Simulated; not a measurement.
LaTe:

```xyz
2
Lattice="0.0000 3.2180 3.2180 3.2180 0.0000 3.2180 3.2180 3.2180 0.0000" Properties=species:S:1:pos:R:3 pbc="T T T"
La    0.0000    0.0000    0.0000
Te    3.2180    3.2180    3.2180
```

Base run:

```yaml
Program: an electronic-structure code
Functional: PBE
Potentials_or_basis: all-electron LAPW, scalar-relativistic
Cutoff: 163 eV (chosen from the basis error)
Basis_error_allowed: 0.001 eV/atom
k_mesh: 7 × 7 × 7
Occupations: gaussian, width 0.029 eV
Spin: no spin polarisation
```

Its results: pressure 1.4 GPa.

**Question.** The run is repeated on the same cell with these changes: functional from PBE to LDA; occupations from gaussian, width 0.029 eV to fermi-dirac, width 0.05 eV. What comes out?

**Answer.** Pressure -2.5 GPa.

Of two timed runs behind this, the shorter took 3.1 s of wall time and the longer 4.8 s, on 2 threads of Intel Xeon Platinum 8124M (Skylake/Cascade Lake). Shared hosts; development build.
